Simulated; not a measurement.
ScS, one cell by several methods

```yaml
crystal:
  lattice:
    - [0.00000, 2.58300, 2.58300]
    - [2.58300, 0.00000, 2.58300]
    - [2.58300, 2.58300, 0.00000]
  atoms:
    - { symbol: Sc, position: [0.50000, 0.50000, 0.50000] }
    - { symbol: S, position: [0.00000, 0.00000, 0.00000] }
```

Atom numbers follow the list: Sc1, S2.

The geometry is COD entry 1539525, unchecked; take it as a test cell.

Spin polarisation is left out, and whether a magnetic state lies lower isn't shown here.

Methods: DFT, LDA, PAW with the program's default frozen-core files, scalar-relativistic; DFT, LDA, all-electron PAW with datasets made for the crystal, scalar-relativistic; DFT, LDA, all-electron LAPW, scalar-relativistic.

For PAW: a Γ-centred 10×10×10 k mesh, Fermi–Dirac smearing of 0.02 eV, cutoff 420 eV, no spin polarisation; the PAW files were made with PBE, and the program remakes their frozen cores for this functional. The crystal-made all-electron datasets (AE datasets) take a cutoff of 240 eV at this cell. LAPW targets a basis error of 0.25 meV/atom. The runs share mesh, smearing and spin set-up. Plane-wave (PAW) pressures include the program's estimate of the Pulay term.

Stress and pressure are positive in compression.

Levels count from the Fermi level.

```
                      quantity     PAW  AE datasets    LAPW
                pressure (GPa)   -4.35        -4.34   -4.33
highest filled level at X (eV)  -2.287       -2.287  -2.287
  lowest empty level at X (eV)   0.991        0.990   0.990
highest filled level at K (eV)  -0.544       -0.544  -0.544
  lowest empty level at K (eV)   1.917        1.917   1.917
highest filled level at Γ (eV)  -0.394       -0.394  -0.394
  lowest empty level at Γ (eV)   0.115        0.115   0.115
```

Cost: 3 timed runs behind this (inputs of 2 atoms) took 7.8 to 19 s of wall time each, on one thread of Arm Neoverse V2. Launch command: `dft run input.yaml --threads 1 --pin off --max-ram 3072MiB --backend cpu --events-out ev --progress --plain --runs-dir out`. The hosts were shared, so the times are rough. The program was a development build.
